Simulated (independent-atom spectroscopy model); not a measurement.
**HoTlTe₂: calculated X-ray and electron spectroscopy data**

Density 7.493 g/cm³ (from a DFT-relaxed cell); formula mass 625 g/mol; mass fractions Ho 26.4 %, Tl 32.7 %, Te 40.9 %.

**Photoelectron survey.** Peak areas are calculated for a homogeneous solid (computed cross sections, dipole angular factors, TPP-2M paths, tabulated binding energies of the elements, no chemical shifts). The TPP-2M gap parameter is set to 0, which shortens the paths if the solid is an insulator. Listed are full shells bound by more than 14 eV, with kinetic energy above 150 eV and area above 1 % of the strongest (a doublet is listed only if both partners pass the cuts on binding and kinetic energy, and then whole if its stronger partner passes 1 %); Auger lines and the 2s levels of N, O and F are left out, and shallow levels are bands in real solids.

Conditions: photon energy 1486.7 eV, 45° between source and analyser.

Peaks as binding energy (eV) (assignment, relative intensity): 24.1 (Ho 5p3/2, 2.1), 30.8 (Ho 5p1/2, 1.0), 40.4 (Te 4d5/2, 16.7), 41.9 (Te 4d3/2, 11.6), 49.3 (Ho 5s, 1.0), 73.5 (Tl 5p3/2, 4.7), 94.6 (Tl 5p1/2, 1.8), 103.3 (Te 4p, 22.1), 117.8 (Tl 4f7/2, 45.2), 122.2 (Tl 4f5/2, 35.5), 136.0 (Tl 5s, 1.8), 160.0 (Ho 4d, 43.9), 169.4 (Te 4s, 5.9), 308.2 (Ho 4p3/2, 13.8), 343.5 (Ho 4p1/2, 6.0), 385.0 (Tl 4d5/2, 41.1), 405.7 (Tl 4d3/2, 28.1), 432.4 (Ho 4s, 4.6), 573.0 (Te 3d5/2, 100.0), 583.4 (Te 3d3/2, 68.6), 609.5 (Tl 4p3/2, 16.9), 720.5 (Tl 4p1/2, 5.2), 820.8 (Te 3p3/2, 44.1), 846.2 (Tl 4s, 4.0), 870.8 (Te 3p1/2, 20.1), 1006.0 (Te 3s, 11.2).

**X-ray fluorescence.** Calculated with the Sherman equation for a thick sample under monochromatic light: primary fluorescence only, ideal detector. Only a fixed set of main lines is modelled (Kα, Kβ; from Sc Lℓ, Lη, Lα, Lβ1-4,6,15, Lγ1-3; from Gd Mα and Mβ, which are rough), and Siegbahn partners within 80 eV are merged at their weighted mean. Lines under 1 keV or 0.3 % are left out.

Conditions: 17.479 keV photons, incidence 60°, take-off 40° from the surface.

```
energy (keV)  assignment  relative intensity  depth (μm)
       2.270    Tl Mα1,2                 2.2        0.52
       2.362       Tl Mβ                 1.4        0.57
       3.768    Te Lα1,2                 2.0        0.97
       4.029      Te Lβ1                 1.3         1.1
       4.101    Te Lβ3,4                0.97         1.2
       4.302   Te Lβ2,15                0.36         1.3
       5.943       Ho Lℓ                0.50         1.7
       6.716    Ho Lα1,2                15.3         2.2
       7.471      Ho Lβ4                 2.4         2.8
       7.526      Ho Lβ1                12.3         2.8
       7.653      Ho Lβ3                 3.5         2.9
       7.910   Ho Lβ2,15                 3.7         3.1
       8.757      Ho Lγ1                 2.5         3.2
       8.953       Tl Lℓ                 4.6         3.1
       9.072    Ho Lγ2,3                 1.6         3.2
      10.172      Tl Lα2                11.1         3.8
      10.268      Tl Lα1               100.0         3.9
      10.994       Tl Lη                 1.9         4.4
      11.812      Tl Lβ6                 1.9         5.0
      11.931      Tl Lβ4                 7.1         5.1
      12.213      Tl Lβ1                86.5         5.3
      12.269   Tl Lβ2,15                29.5         5.4
      12.390      Tl Lβ3                 8.4         5.5
      14.291      Tl Lγ1                19.0         5.8
      14.625      Tl Lγ2                 2.1         6.0
      14.738      Tl Lγ3                 2.4         5.5
```

The depth is the 1/e sampling depth of each line in this geometry.

**X-ray optical constants.** Computed refractive index n = 1 − δ + iβ (Henke tables, independent atoms, no near-edge structure). The attenuation length counts photoabsorption alone, and no critical angle is given where β exceeds 0.3 δ.

| hν (eV) | δ | β | attenuation length (μm) | critical angle (°) |
| --- | --- | --- | --- | --- |
| 91.84 | 3.261e-02 | 5.123e-02 | 0.0210 | – |
| 116 | 3.747e-02 | 1.948e-02 | 0.0437 | – |
| 676.8 | 1.277e-03 | 1.202e-03 | 0.121 | – |
| 1560 | 3.856e-04 | 1.680e-04 | 0.377 | – |
| 2293.2 | 1.856e-04 | 5.153e-05 | 0.835 | 1.10 |
| 3490 | 9.031e-05 | 2.122e-05 | 1.33 | 0.770 |
| 5414.7 | 3.988e-05 | 8.213e-06 | 2.22 | 0.512 |
| 6930.3 | 2.492e-05 | 3.425e-06 | 4.16 | 0.404 |
| 9040 | 1.456e-05 | 1.876e-06 | 5.82 | 0.309 |
| 9251.7 | 1.397e-05 | 1.720e-06 | 6.20 | 0.303 |
| 17479.3 | 4.052e-06 | 2.967e-07 | 19.0 | 0.163 |

The total electron density is 1.82 per Å³.
